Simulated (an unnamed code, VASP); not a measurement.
## LiTi8O16 (interstitial Li+ along c in rutile) in two plane-wave programs

Aim: how closely do two programs agree when they are given the same cell, functional and k mesh? The unnamed-code run is a path of several images between two structures; VASP solves one of them, and the two are compared there.

Program: the unnamed code. Level of theory: plane waves, with VASP 6.6.1 beside it; PBE. Results are calculated unless marked as measured.

## (1) Set-up

The cell holds 25 atoms: 8 Ti, 16 O and 1 Li. Its edges and angles: a = 6.567 Å, b = 6.567 Å, c = 5.928 Å, α = 90.0°, β = 90.0°, γ = 90.0°. It derives from TiO2 (TiO2 (P4_2/mnm)). Nearest the centre at fractional (0.250, 0.750, 0.375): Li25 at 0.40 Å, O11 at 1.74 Å, O16 at 1.75 Å, O21 at 1.92 Å, O17 at 1.94 Å, Ti3 at 2.56 Å, Ti4 at 2.59 Å, Ti6 at 2.66 Å. The cell carries charge +1.0.

## (2) the unnamed code: path of images, PBE

The unnamed code runs on its default PAW (the set named soft_2) files.

A single point takes one fixed geometry, so differences don't come from the geometry; what else differs is listed under the comparison.

input.yaml reads:

```yaml
crystal:
  lattice:
    - [4.6432645, 4.6432645, 0.0]
    - [-4.6432645, 4.6432645, 0.0]
    - [0.0, 0.0, 5.92777198]
  atoms:
    - { symbol: Ti, position: [0.003325386, -0.017402824, 0.006051245] }
    - { symbol: Ti, position: [0.49752479, 0.519574845, 0.009048792] }
    - { symbol: Ti, position: [-0.021775427, 0.485198304, 0.235472415] }
    - { symbol: Ti, position: [0.52254577, 0.019456874, 0.237094205] }
    - { symbol: O, position: [0.306487792, -0.005367733, 0.004317252] }
    - { symbol: O, position: [0.802369715, 0.504404951, -0.007401232] }
    - { symbol: O, position: [-0.001184138, 0.802339232, 0.253084835] }
    - { symbol: O, position: [0.504309962, 0.307630924, 0.244901345] }
    - { symbol: O, position: [0.192696778, 0.503077389, 0.004639377] }
    - { symbol: O, position: [0.698098705, -0.002008403, -0.005515995] }
    - { symbol: O, position: [-0.006487607, 0.193066459, 0.245807009] }
    - { symbol: O, position: [0.502905938, 0.6974833, 0.253484167] }
    - { symbol: Ti, position: [-0.016639407, 0.024059662, 0.512393342] }
    - { symbol: Ti, position: [0.516913394, 0.479168424, 0.51608303] }
    - { symbol: Ti, position: [0.018464119, 0.504690167, 0.742923972] }
    - { symbol: Ti, position: [0.48182556, -0.000776372, 0.743375454] }
    - { symbol: O, position: [0.303479857, 0.003921105, 0.49554252] }
    - { symbol: O, position: [0.806872189, 0.491958847, 0.502193588] }
    - { symbol: O, position: [0.003240241, 0.806963884, 0.742581923] }
    - { symbol: O, position: [0.497637386, 0.301113126, 0.755125822] }
    - { symbol: O, position: [0.197544367, 0.498521069, 0.49574773] }
    - { symbol: O, position: [0.693006183, 0.005426611, 0.503136999] }
    - { symbol: O, position: [0.004338863, 0.197588413, 0.756276829] }
    - { symbol: O, position: [0.495252887, 0.692650308, 0.744214128] }
    - { symbol: Li, position: [0.250817662, 0.751052628, 0.376208674] }
total_charge: 1
basis:
  ecutwfc: 420
  xc_grid: 2
hamiltonian:
  xc: pbe
kpoints:
  mp_grid: { grid: [1, 1, 1], shift: [0.25, 0.25, 0.25] }
scf:
  occupations: { method: fermi_dirac, width: 0.01 }
  max_iter: 120
output:
  forces: true
neb:
  images: 3
  f_tol: 0.04
  climbing: true
  initial_path: idpp
  max_iterations: 45
  order_check: false
  final_atoms:
    - { symbol: Ti, position: [0.002484887, -0.015599414, -0.009780451] }
    - { symbol: Ti, position: [0.497059979, 0.514298028, -0.009250894] }
    - { symbol: Ti, position: [0.019700387, 0.502667809, 0.252831401] }
    - { symbol: Ti, position: [0.479923818, -0.006614756, 0.256513562] }
    - { symbol: O, position: [0.307483803, -0.005551105, -0.008696054] }
    - { symbol: O, position: [0.803288879, 0.498664395, 0.006066321] }
    - { symbol: O, position: [0.001752819, 0.808644703, 0.252118986] }
    - { symbol: O, position: [0.491517063, 0.303043666, 0.24402667] }
    - { symbol: O, position: [0.194391642, 0.510114676, -0.008309792] }
    - { symbol: O, position: [0.697704492, 0.001283827, 0.00787735] }
    - { symbol: O, position: [0.007543418, 0.200169827, 0.245667793] }
    - { symbol: O, position: [0.499912459, 0.693855814, 0.253498766] }
    - { symbol: Ti, position: [-0.014839869, 0.018468832, 0.48238944] }
    - { symbol: Ti, position: [0.513250696, 0.479846686, 0.483875671] }
    - { symbol: Ti, position: [-0.026765345, 0.481105172, 0.757663581] }
    - { symbol: Ti, position: [0.525825201, 0.015800798, 0.762795301] }
    - { symbol: O, position: [0.301992498, -0.004955416, 0.504680026] }
    - { symbol: O, position: [0.806814343, 0.494441891, 0.493266873] }
    - { symbol: O, position: [-0.009632989, 0.804893518, 0.747175179] }
    - { symbol: O, position: [0.505372241, 0.30757346, 0.750804113] }
    - { symbol: O, position: [0.196884272, 0.504566513, 0.505066102] }
    - { symbol: O, position: [0.693142755, 0.01025343, 0.494541123] }
    - { symbol: O, position: [-0.002702661, 0.194231664, 0.752246047] }
    - { symbol: O, position: [0.508802534, 0.69831903, 0.747664044] }
    - { symbol: Li, position: [0.249408405, 0.749757768, 0.652905368] }
```

The run is started by

```bash
$ dft run input.yaml --threads 2 --pin off --max-ram 3768MiB --backend cpu --events-out ev --progress --plain --runs-dir out
```

Numbers of over 12 decimals in the logs are rounded to 6 here.

Log:

```text
Warning: neb: disabling space-group detection — the band's intermediate images generally break the endpoint symmetry, so the full k-mesh is solved, and no spatial operation symmetrises the density, except that a semilocal band can use its path's symmetry ahead of convergence
Engine: dft, aarch64-unknown-linux-gnu
Pseudopotentials: kind: paw
Pseudopotential: Ti, paw, valence charge 12, recommended cutoff 420 eV (normal), Ti.paw
Pseudopotential: O, paw, valence charge 6, recommended cutoff 420 eV (normal), O.paw
Pseudopotential: Li, paw, valence charge 3, recommended cutoff 420 eV (normal), Li.paw
Functional definition: PBE
  parameter kappa = 0.804
  parameter beta = 0.066725
  exchange = pbe_x(kappa = kappa, mu = beta*pi^2/3)
  correlation = pbe_c(beta = beta)
parallel-image band execution: 2 concurrent image workers
NEB image 0
Crystal: 25 atoms, lattice volume = 255.604 Å³
Basis set: ecut = 420 eV, 4999 PW (Γ), exchange–correlation on 90×90×80 points (8 copies of the dense FFT grid, shifted against one another)
Bands: 122, of which v1, the nominal top of the filled ones, is band 97 counted from 1 (96 counted from 0)
Symmetry: 1 space group operations
k-points: 1
Non-local potential: Ti, projectors of the file, l = 0: 3, l = 1: 2, l = 2: 3, l = 3: 1
Non-local potential: O, projectors of the file, l = 0: 2, l = 1: 2, l = 2: 1
Non-local potential: Li, projectors of the file, l = 0: 3, l = 1: 2, l = 2: 1
PAW form: soft (Blöchl's): semilocal exchange-correlation on the pseudo side does not see the compensation charge
PAW one-centre angular grid: Ti, 590 points (default); XC on 64 Gauss nodes
PAW one-centre angular grid: O, 110 points (default); XC on 64 Gauss nodes
PAW one-centre angular grid: Li, 110 points (default); XC on 64 Gauss nodes
Initial density: superposition of atomic densities (neutral atoms scaled as one to the charged cell's electrons: chi_scale 0, normalization atom), corrected by the library's trained network
Initial wavefunctions: pseudopotential atomic-orbital guess
Functional: x = pbe(κ = 0.804, μ = 0.219515), c = pbe(β = 0.066725)
SCF iter   1: F=—  HF=-29326.446223 eV  |F-HF|=—  |Δ(HF+E_count)|=         —  Δρ=1.02e-2  dr2=2.53e-1  ethr=1.77e-3  ⟨swp⟩=4.0  Hψ=431  notcnv=0  defer=6
preconditioner: auto → Resta (q_TF=auto, 2.606 Å⁻¹)  ε∞=8.8  [insulator: Δε(μ)=2.469 eV  Ē_g=9.419 eV  σ=0.010 eV  W_gap=1.00  n_scr=80 (ndim 8)  ℏωp=26.3 eV  f_vac=0.019  D(μ)=0.00/eV (n_scr^D=0)  ε∞_Penn≈8.8]
SCF iter   2: F=—  HF=-29326.391844 eV  |F-HF|=—  |Δ(HF+E_count)|=   5.44e-2  Δρ=5.33e-3  dr2=5.47e-2  ethr=1.30e-4  ⟨swp⟩=3.0  Hψ=239  notcnv=0  defer=18
SCF iter   3: F=—  HF=-29326.386685 eV  |F-HF|=—  |Δ(HF+E_count)|=   5.16e-3  Δρ=2.42e-3  dr2=1.79e-2  ethr=2.82e-5  ⟨swp⟩=3.0  Hψ=178  notcnv=0  defer=18
SCF iter   4: F=—  HF=-29326.385330 eV  |F-HF|=—  |Δ(HF+E_count)|=   1.36e-3  Δρ=6.78e-4  dr2=1.33e-3  ethr=9.21e-6  ⟨swp⟩=2.0  Hψ=159  notcnv=0  defer=18
SCF iter   5: F=—  HF=-29326.385707 eV  |F-HF|=—  |Δ(HF+E_count)|=   3.77e-4  Δρ=2.83e-4  dr2=2.56e-4  ethr=6.86e-7  ⟨swp⟩=2.0  Hψ=159  notcnv=0  defer=18
SCF iter   6: F=—  HF=-29326.385763 eV  |F-HF|=—  |Δ(HF+E_count)|=   5.56e-5  Δρ=1.38e-4  dr2=6.74e-5  ethr=1.32e-7  ⟨swp⟩=2.0  Hψ=159  notcnv=0  defer=18
SCF iter   7: F=—  HF=-29326.385404 eV  |F-HF|=—  |Δ(HF+E_count)|=   3.59e-4  Δρ=8.68e-5  dr2=2.00e-5  ethr=3.47e-8  ⟨swp⟩=2.0  Hψ=202  notcnv=0  defer=18
SCF iter   8: F=—  HF=-29326.385404 eV  |F-HF|=—  |Δ(HF+E_count)|=   4.25e-7  Δρ=3.26e-5  dr2=3.21e-6  ethr=1.03e-8  ⟨swp⟩=2.0  Hψ=152  notcnv=0  defer=18
SCF iter   9: F=—  HF=-29326.385405 eV  |F-HF|=—  |Δ(HF+E_count)|=   7.61e-7  Δρ=9.20e-6  dr2=2.13e-7  ethr=1.65e-9  ⟨swp⟩=2.0  Hψ=152  notcnv=0  defer=18
SCF iter  10: F=—  HF=-29326.385405 eV  |F-HF|=—  |Δ(HF+E_count)|=   1.05e-7  Δρ=8.37e-6  dr2=1.76e-7  ethr=5.15e-11  ⟨swp⟩=4.0  Hψ=384  notcnv=0
[...]
SCF 1 converged in 11 iterations: F = -29326.385405 eV  dr2 = 1.20e-8
  greatest PAW one-centre occupation: 1.000 electrons in one spin orbital (limit 2), on the Li atom at site 24 (counted from 0), in its partial waves of l = 0
NSCF: frozen V_eff on 1 k-points
NEB image 4
[...]
preconditioner: auto → Resta (q_TF=auto, 2.606 Å⁻¹)  ε∞=8.8  [insulator: Δε(μ)=2.456 eV  Ē_g=9.414 eV  σ=0.010 eV  W_gap=1.00  n_scr=80 (ndim 8)  ℏωp=26.3 eV  f_vac=0.018  D(μ)=0.00/eV (n_scr^D=0)  ε∞_Penn≈8.8]
[...]
SCF iter   6: F=—  HF=-29326.376150 eV  |F-HF|=—  |Δ(HF+E_count)|=   1.73e-8  Δρ=7.19e-6  dr2=1.23e-7  ethr=5.15e-11  ⟨swp⟩=5.0  Hψ=394  notcnv=0
SCF iter   7: F=-29326.376150 eV  HF=-29326.376150 eV  |F-HF|=1.16e-9  |Δ(HF+E_count)|=   9.52e-9  Δρ=1.95e-6  dr2=9.79e-9  ethr=5.15e-11  ⟨swp⟩=4.0  Hψ=368  notcnv=0
SCF 41 converged in 7 iterations: F = -29326.376150 eV  dr2 = 9.79e-9
NEB image 3
iter 1 solved again at ethr=1.40e-7 eV; its pass at ethr=3.10e-3 eV (dr2=2.71e-4 eV) is discarded
SCF iter   1: F=—  HF=-29326.380857 eV  |F-HF|=—  |Δ(HF+E_count)|=         —  Δρ=4.09e-4  dr2=2.87e-4  ethr=1.40e-7  ⟨swp⟩=5.0  Hψ=441  notcnv=0
[...]
SCF iter   6: F=—  HF=-29326.380317 eV  |F-HF|=—  |Δ(HF+E_count)|=   3.55e-9  Δρ=6.36e-6  dr2=1.05e-7  ethr=2.76e-10  ⟨swp⟩=2.0  Hψ=170  notcnv=0
SCF iter   7: F=-29326.380317 eV  HF=-29326.380317 eV  |F-HF|=2.94e-9  |Δ(HF+E_count)|=   1.91e-9  Δρ=2.68e-6  dr2=2.03e-8  ethr=5.15e-11  ⟨swp⟩=4.0  Hψ=368  notcnv=0
SCF 42 converged in 7 iterations: F = -29326.380317 eV  dr2 = 2.03e-8
NEB image 1
NSCF: frozen V_eff on 1 k-points
NEB image 3
NSCF: frozen V_eff on 1 k-points
NEB image 2
NSCF: frozen V_eff on 1 k-points
the band table was solved once a step of the walk had ended and its energy, with any forces and stress, was formed, with the checks that follow a solve (466 applications of the Hamiltonian). They found nothing against the state; the energy, forces and stress were not computed again (output.eigenvalues in the input reference)
NEB iter  16: max|band force component| = 3.740e-2 eV/Å  barrier→ = 0.0093 eV  barrier← = 0.0093 eV  CI = image 2  Δτ_max = 0.0000 Å  (21 SCF iters)
SCF converged after 7 iterations
Free energy (F): -29326.376150 eV
Harris-Foulkes:  -29326.376150 eV  (|F-HF|=1.16e-9)
Internal energy: -29326.376150 eV  (E = F + TS)
E sigma→0 (E₀):  -29326.376150 eV
Fermi energy:    9.895566 eV
--- Per-component energies (eV) ---
  E_band       = -1646.592236
  E_kinetic    = 4991.646357
  E_local      = -12393.863428  (includes V_loc(G=0)·N_el)
  E_nonlocal   = 750.288996
  E_hartree    = 4708.083752
  E_xc         = -1973.483616
  E_vxc        = -2499.262689  (∫ρ·V_xc dr)
  E_paw        = -10905.811954  (= ΣΔE_a)
  E_vpaw       = -1911.608587  (= ΣTr[D̂ρ^β])
  E_aug_tail   = 0.040073  (compensation charges beyond the density's cutoff)
  E_ewald      = -14503.276330
  E_smearing   = -0.000000  (= −TS)
  E_closure    = 0.000000  (closes the sum)
  E_deformation_potential = 19.097295  (in the stress; not in F)
  Σ components = -29326.376150   (vs F -29326.376150, Δ=0.00e0)
--- Forces (eV/Å), atoms counted from 1 ---
  atom   1  Ti     0.01182644    -0.00356384    -0.00405318
  atom   2  Ti     0.00499756     0.00386650     0.00947698
  atom   3  Ti    -0.00589903     0.00219463    -0.01228917
  atom   4  Ti     0.00291510     0.01080747     0.00462479
  atom   5  O     -0.00649824    -0.00841258    -0.00199505
  atom   6  O     -0.00321408    -0.00290370     0.00209270
  atom   7  O     -0.00214333     0.00058336    -0.00506732
  atom   8  O     -0.00231873     0.00131989     0.00045047
  atom   9  O      0.00060492     0.00188965     0.00402469
  atom  10  O      0.00220264     0.00144758    -0.00087352
  atom  11  O     -0.00005382    -0.00074783    -0.00346538
  atom  12  O      0.00553138    -0.00439285    -0.00228242
  atom  13  Ti     0.00331014    -0.00311453     0.00119933
  atom  14  Ti    -0.00186856     0.00768116     0.00540205
  atom  15  Ti    -0.00328774    -0.00046820    -0.00161784
  atom  16  Ti    -0.00362472     0.00253743    -0.00672996
  atom  17  O      0.00007325    -0.00242226     0.00172037
  atom  18  O     -0.00381842    -0.00572093    -0.00020950
  atom  19  O     -0.00338742     0.00439049     0.00668274
  atom  20  O      0.00026377     0.00047660    -0.00625210
  atom  21  O      0.00363974     0.00361065     0.00144425
  atom  22  O      0.00154398    -0.00198766     0.00222361
  atom  23  O      0.00161757    -0.00210839     0.00439650
  atom  24  O      0.00385600    -0.00390591    -0.00560361
  atom  25  Li    -0.00626655    -0.00104942     0.00670634
  max |Σ_I F_I| component: 7.30e-6 eV/Å
--- Band table (eV) ---
  k-point 0: bands = [... 93 lower, 8.0175, 8.0582, 8.1050, 8.5854, 11.2057, 11.3754, 11.4244, 11.4408, ... 21 higher]
this run last wrote the band of iteration 16 to <dir>; this run last wrote the band within `neb.f_tol` of iteration 14 to <dir>
--- NEB band (5 images, 16 band iterations, 350 SCF iterations) ---
  forward barrier  = 0.009255 eV
  backward barrier = 0.009332 eV
  lagrangian_above_aufbau_ev (what the smearing adds, to first order; not taken off the barriers): saddle image -0.000000 eV, end points -0.000000 and -0.000000 eV
  climbing image's point = of an order that was not read
  energies are F+E_penalty+E_count in eV, relative to image 0
  image     s (Å)  Δ vs image 0  max|band force component| (eV/Å)
      0    0.0000      0.000000                                 —
      1    0.4914      0.008009                          3.740e-2
  *   2    0.9869      0.009255                          1.238e-2
      3    1.5260      0.005088                          2.708e-2
      4    2.0591     -0.000077                                 —
  climbing-image geometry (image 2):
  cell:  # Å, volume = 255.6044 Å³
    - [4.6432645, 4.6432645, 0.0]
    - [-4.6432645, 4.6432645, 0.0]
    - [0.0, 0.0, 5.92777198]
  atoms:
    - { symbol: Ti, position: [-0.00469876, -0.027183, -0.00965064] }
    - { symbol: Ti, position: [0.504020, 0.528731, 0.00583453] }
    - { symbol: Ti, position: [0.00715976, 0.490607, 0.252085] }
    - { symbol: Ti, position: [0.494201, 0.013815, 0.241058] }
    - { symbol: O, position: [0.306941, 0.00353832, -0.000876767] }
    - { symbol: O, position: [0.802450, 0.516002, -0.00409245] }
    - { symbol: O, position: [0.016551, 0.805586, 0.261664] }
    - { symbol: O, position: [0.506237, 0.308634, 0.239239] }
    - { symbol: O, position: [0.193282, 0.497704, -0.00109249] }
    - { symbol: O, position: [0.697193, -0.015260, 0.00278006] }
    - { symbol: O, position: [-0.00755036, 0.195453, 0.239253] }
    - { symbol: O, position: [0.484570, 0.696939, 0.262595] }
    - { symbol: Ti, position: [-0.022859, 0.024179, 0.489789] }
    - { symbol: Ti, position: [0.523464, 0.476049, 0.504853] }
    - { symbol: Ti, position: [0.00114702, 0.484952, 0.760574] }
    - { symbol: Ti, position: [0.497687, 0.012284, 0.749679] }
    - { symbol: O, position: [0.308519, 0.020546, 0.500649] }
    - { symbol: O, position: [0.805723, 0.496908, 0.497330] }
    - { symbol: O, position: [0.015654, 0.803386, 0.736378] }
    - { symbol: O, position: [0.508238, 0.306322, 0.758968] }
    - { symbol: O, position: [0.191931, 0.480052, 0.498530] }
    - { symbol: O, position: [0.694765, 0.00450064, 0.500956] }
    - { symbol: O, position: [-0.00661764, 0.191744, 0.758730] }
    - { symbol: O, position: [0.483396, 0.695836, 0.736854] }
    - { symbol: Li, position: [0.250539, 0.750213, 0.510124] }
```

Run time: 2.4 min. Hardware: 2 threads of Arm Neoverse V2, shared host; peak memory 0.74 GiB.

(Part 1 of 3 ends here.)

[Lines on the potential files, build, host, timing and source positions are cut from VASP's logs without a mark.]

[Logs are printed without paths, hosts, clocks, repeated set-up lines and the standing remarks that a program may print on its own settings, such as how far it seeks lower states.]

[Hosts, paths, dates, database ids (printed as entryN), source tags and the programs' standing remarks are cut or masked in the printed files.]

[VASP runs that did not converge can be left out without a line of their own.]
